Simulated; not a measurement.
Input and command of a plane-wave DFT calculation:

```yaml
crystal:
  lattice:
    - [0.0, 2.752536811, 2.752536811]
    - [2.752536811, 0.0, 2.752536811]
    - [2.752536811, 2.752536811, 0.0]
  atoms:
    - { symbol: Ga, position: [-0.0032111595, 0.0032111595, 0.0] }
    - { symbol: P, position: [0.75, 0.75, 0.75] }
basis:
  ecutwfc: 420
kpoints:
  mp_grid: { grid: [8, 8, 8] }
hamiltonian:
  xc: pbe
scf:
  occupations: { method: gaussian, width: 0.05 }
output:
  forces: true
  stress: true
  eigenvalues: true
```

```bash
dft run input.yaml --threads 1 --pin off --max-ram 2560MiB --backend cpu --events-out ev --progress --plain --runs-dir out
```

Processor: Intel(R) Xeon(R) Platinum 8259CL CPU @ 2.50GHz (Skylake/Cascade Lake), 1 thread, on a host shared with other jobs.

Question: Estimate time, memory and problem size.

Answer: About 11 s on 1 thread of Intel(R) Xeon(R) Platinum 8259CL CPU @ 2.50GHz (Skylake/Cascade Lake), on a shared host, peak memory 0.49 GiB. It solves 13 bands at 150 k points (the mesh reduced by the symmetry that the task leaves, which can be less than the crystal's) with about 869 plane waves, in 6 SCF iterations.
